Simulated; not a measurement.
**TaP: density of states with PBEsol+U**

Crystal: TaP.

```xyz
4
Lattice="-1.6625 1.6625 5.7007 1.6625 -1.6625 5.7007 1.6625 1.6625 -5.7007" Properties=species:S:1:pos:R:3 pbc="T T T"
Ta    0.0000    0.0000    8.5463
Ta    1.6625    0.0000    5.6960
P     0.0000    0.0000    1.8974
P     0.0000    1.6625    4.7477
```

The cell is a database's computed one.

```
Program             : unnamed code
Task                : density of states
Functional          : PBEsol
Potentials or basis : all-electron LAPW, scalar-relativistic
Cutoff              : 235 eV (chosen from the basis error)
Basis error allowed : 0.002 eV/atom
k mesh              : 11 × 11 × 11
Occupations         : fermi-dirac, width 0.05 eV
Spin                : no spin polarisation
Hubbard terms       : Ta d U = 4 eV
```

```
Pressure               : -1.7 GPa
Largest force          : 0.004 eV/Å
Band gap on the k mesh : none (metal or under the smearing width)
```

Forces in eV/Å, atoms in the order of the input:
```
Ta   0.000  0.000 -0.004
Ta   0.000  0.000 -0.004
P    0.000  0.000  0.004
P    0.000  0.000  0.004
```

Stress tensor (GPa, compression positive):
```
-1.65  0.00  0.00
 0.00 -1.65  0.00
 0.00  0.00 -1.94
```

Levels at points of the mesh, in eV from the Fermi level:
```csv
k point,band 46,band 47,band 48,band 49,band 50,band 51,band 52,band 53,band 54,band 55
"(0.00, 0.00, 0.00)",-2.54,-2.48,-2.07,-1.69,-1.69,1.13,2.06,2.39,3.05,3.30
```

States per cell in windows of 0.5 eV (zero at the Fermi level; states under -8 eV left out):
```csv
from (eV),total
-8.0,0.00
-7.5,0.23
-7.0,0.60
-6.5,1.03
-6.0,1.29
-5.5,0.57
-5.0,1.07
-4.5,1.29
-4.0,1.22
-3.5,1.89
-3.0,1.77
-2.5,0.94
-2.0,0.86
-1.5,1.46
-1.0,1.53
-0.5,0.26
0.0,0.37
0.5,0.81
1.0,0.91
1.5,1.20
2.0,1.30
2.5,1.80
3.0,1.72
3.5,1.75
4.0,2.17
4.5,1.33
5.0,1.01
5.5,1.10
```

Run time: 3.2 min on 2 threads of Intel(R) Xeon(R) Processor @ 2.50GHz (Skylake/Cascade Lake) (shared host), peak memory 1.1 GiB.

Caveat: U is the effective U less J, on atomic orbitals that reach past the spheres; U without spin polarisation on a metal has little footing; the U is typed as a test and isn't derived for this compound. Spin-orbit coupling is left out, which matters for the levels of Ta.
